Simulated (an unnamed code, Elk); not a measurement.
# YSe: levels along high-symmetry lines

```
Y Se
1.0
     0.00000    2.87500    2.87500
     2.87500    0.00000    2.87500
     2.87500    2.87500    0.00000
Y Se
1 1
Direct
  0.00000 0.00000 0.00000
  0.50000 0.50000 0.50000
```

Atom numbers follow the list: Y1, Se2.

The cell is COD entry 1527462, as deposited and not checked against the literature; nothing was relaxed.

Spin polarisation is left out, and whether a magnetic state lies lower isn't shown here.

These are results of Elk 11.2.3 with local patches, DFT, PBE, all-electron APW+lo, Dirac cores, scalar-relativistic bands with second-variational spin-orbit coupling, not measurements.

Numerical set-up: a Γ-centred 8×8×8 k mesh, Fermi–Dirac smearing of 0.0136 eV, R·Kmax = 8 on the mean sphere radius, lmax = 10, no spin polarisation; the unnamed code's LAPW agrees with Elk's plain run of this crystal in finding no gap (where the two part, Elk's levels and gaps are left out); second-variational spin–orbit splittings of p shells run somewhat low.

Points in fractions of the reciprocal vectors of this cell: Γ (0, 0, 0), X (0.5, 0, 0.5), U (0.625, 0.25, 0.625), K (0.375, 0.375, 0.75), L (0.5, 0.5, 0.5), W (0.5, 0.25, 0.75). The path joins them by straight lines in the order Γ–X–U–K–Γ–L–W–X; legs that retrace an earlier one aren't tabulated. Energies are in eV from the Fermi level.

(1) Metal or insulator at this level of theory?

(2) Tabulate bands 25 to 31, counted from the lowest band of the run, along the path.

Results:

(1) No gap opens: metallic or semimetallic.

(2) 
```
k (1/Å)  point  band 25  band 26  band 27  band 28  band 29  band 30  band 31
   0.00      Γ    -2.86    -2.86    -0.19    -0.19    -0.19    -0.19    -0.15
   0.22           -3.08    -3.08    -0.45    -0.45     0.30     0.30     0.35
   0.44           -3.42    -3.42    -1.02    -1.02     0.92     0.92     1.22
   0.66           -3.63    -3.63    -1.58    -1.58     1.25     1.25     1.84
   0.87           -3.71    -3.71    -1.96    -1.96     1.55     1.55     2.44
   1.09      X    -3.72    -3.72    -2.09    -2.09     1.68     1.68     2.48
   1.22           -3.88    -3.88    -1.82    -1.82     1.87     1.87     2.71
   1.35           -4.13    -4.13    -1.23    -1.23     2.42     2.42     2.88
   1.48      U    -4.38    -4.38    -0.50    -0.50     2.58     2.58     2.67
   1.65           -4.56    -4.56     0.04     0.04     1.84     1.84     2.74
   1.81           -4.73    -4.73     0.86     0.86     0.94     0.94     2.73
   1.98           -4.56    -4.56     0.04     0.04     1.84     1.84     2.74
   2.15      K    -4.38    -4.38    -0.50    -0.50     2.58     2.58     2.67
   2.38           -4.67    -4.67     1.12     1.12     1.85     1.85     1.94
   2.61           -4.45    -4.45     1.06     1.06     1.11     1.11     1.65
   2.84           -3.84    -3.84     0.39     0.39     0.42     0.42     1.11
   3.08           -3.21    -3.21    -0.04    -0.04    -0.02    -0.02     0.26
   3.31      Γ    -2.86    -2.86    -0.19    -0.19    -0.19    -0.19    -0.15
   3.50           -3.17    -3.17    -0.08    -0.08     0.00     0.00     0.02
   3.69           -3.76    -3.76     0.09     0.09     0.46     0.46     0.47
   3.88           -4.28    -4.28     0.44     0.44     1.13     1.13     1.14
   4.06           -4.62    -4.62     1.06     1.06     1.89     1.89     1.89
   4.25      L    -4.74    -4.74     1.74     1.74     2.27     2.27     2.29
   4.45           -4.73    -4.73     1.37     1.37     1.99     1.99     2.41
   4.64           -4.68    -4.68     1.03     1.03     1.34     1.34     2.66
   4.83           -4.73    -4.73     0.86     0.86     0.94     0.94     2.73
   5.03      W    -4.98    -4.98     0.81     0.81     0.88     0.88     2.30
   5.21           -4.62    -4.62    -0.45    -0.45     2.08     2.08     2.17
   5.39           -4.08    -4.08    -1.56    -1.56     1.92     1.92     2.90
   5.57      X    -3.72    -3.72    -2.09    -2.09     1.68     1.68     2.48
```

Wall times with 2 atoms in the input: unnamed code, 13 s, on one thread (processor not recorded). The unnamed code was a development build.
